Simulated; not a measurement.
## NaF: from supercell energies to defect levels (Na on the F site)

Method: DFT PBE, scalar-relativistic, plane waves, PAW. Settings: 420 eV cutoff, 2×2×2 k-mesh, shifted by half a step, Gaussian smearing of 0.01 eV, collinear spin in charge -1 alone.

Host crystal, relaxed:

```yaml
crystal:
  lattice:
    - [0.00000, 2.34999, 2.34999]
    - [2.34999, 0.00000, 2.34999]
    - [2.34999, 2.34999, 0.00000]
  atoms:
    - { symbol: Na, position: [0.00000, 0.00000, 0.00000] }
    - { symbol: F, position: [0.50000, 0.50000, 0.50000] }
```

The Na on the F site was set at (0.500, 0.500, 0.500) of the host cell, in a supercell of 32 sites (415 Å³), relaxed at fixed cell in each charge q. The host's Kohn–Sham gap is 6.09 eV and its static dielectric constant 5.6 (mean). For each charge: the supercell's free energy over the neutral one with q electrons exchanged at the valence band top, F(q) − F(0) + qE_v; the image-charge term; and the term that aligns the potential far from the defect with the host's.

| q | F(q) − F(0) + qE_v (eV) | image charge (eV) | alignment (eV) |
| --- | --- | --- | --- |
| 0 | 0.000 | 0.000 | 0.000 |
| -1 | 7.330 | 0.496 | -0.311 |
| -2 | 14.680 | 1.983 | -0.862 |

Problem. Add the terms and find the levels between neighbouring charges, ε(q/q′) = [A(q′) − A(q)]/(q − q′), with and without the two corrections.

Solution. A(q): 0.000 eV for 0, 7.515 eV for -1, 15.800 eV for -2.
```
  level corrected (eV over E_v) uncorrected (eV)
 (0/-1)                     7.52              7.33
(-1/-2)                     8.29              7.35
```

As a check, a point charge in a simple cubic cell of this volume has q²αe²/(2εL) = 0.487 q² eV (e² = 14.40 eV Å, α = 2.837, L = 7.46 Å); the shape of the real cell can change it somewhat. The term grows as q², so it pushes donor levels down and acceptor levels up. The program doubts the alignment for q = -2, so levels beside it are uncertain by about that term.

Problem. Which of these charges is lowest with the Fermi level at the valence band top, at mid-gap and at the conduction band bottom?

Solution. The line A(q) + qE_F that lies lowest gives the charge: 0 at E_F = 0.00 eV, 0 at E_F = 3.05 eV, 0 at E_F = 6.09 eV. (0/-1) and (-1/-2) fall outside this Kohn–Sham gap, so the change of charge isn't reached within it; the real gap is usually wider and may hold a localised level, while a level that comes from a carrier in the host's bands only marks the band edge and moves with it. In charge -1, -2 the cell has partly filled levels, from a carrier spread over the host's bands, a defect level that the small cell broadens into a band, or a degenerate defect level that the symmetric start can't split, so the levels beside it are doubtful. In charge -1 the extra carrier may sit in the host's bands, sampled away from their edge; a term of -1.42 eV would put the level beside it at that edge (it also undoes corrections that don't apply to a spread carrier) and isn't included above. In charge -2 the extra carrier may sit in the host's bands, sampled away from their edge; a term of -3.41 eV would put the level beside it at that edge (it also undoes corrections that don't apply to a spread carrier) and isn't included above. Charges beyond those computed could lie lower near the band edges.

Problem. The neutral defect forms at 9.48 eV with atoms taken from and returned to the elements. What are the formation energies at those three Fermi levels, and what share of sites would hold the defect at 1200 K with E_F at mid-gap, if the host still stood at that temperature?

Solution. E_f = E_f(0) + A(q) + qE_F = 9.48, 9.48, 9.48 eV. In the dilute limit the share is exp(−E_f/k_BT) = exp(−9.482/0.1034) = 1.5×10⁻⁴⁰, leaving out degeneracy and vibrational entropy. Both elements stand at their elemental potentials, a limit that the host or competing compounds often put out of reach. The small cell and the narrow Kohn–Sham gap leave errors of tenths of an eV or more, which change the share by orders of magnitude.

Cost: 6 of the runs behind this needed 2.2 to 26 s of wall time each (median 10 s), on 1 to 4 threads of Arm Neoverse V1 (where recorded). For example: PBE single point, 2.5 s on 4 threads; PBE relaxation (3 runs), 17 to 26 s each on 4 threads. Launch command of the longest: `dft run input.yaml --threads 4 --pin off --max-ram 6144MiB --backend cpu --events-out ev --progress --plain --runs-dir out`. This isn't a like-for-like benchmark. Some machines were shared, so the times are rough. The program was a development build.
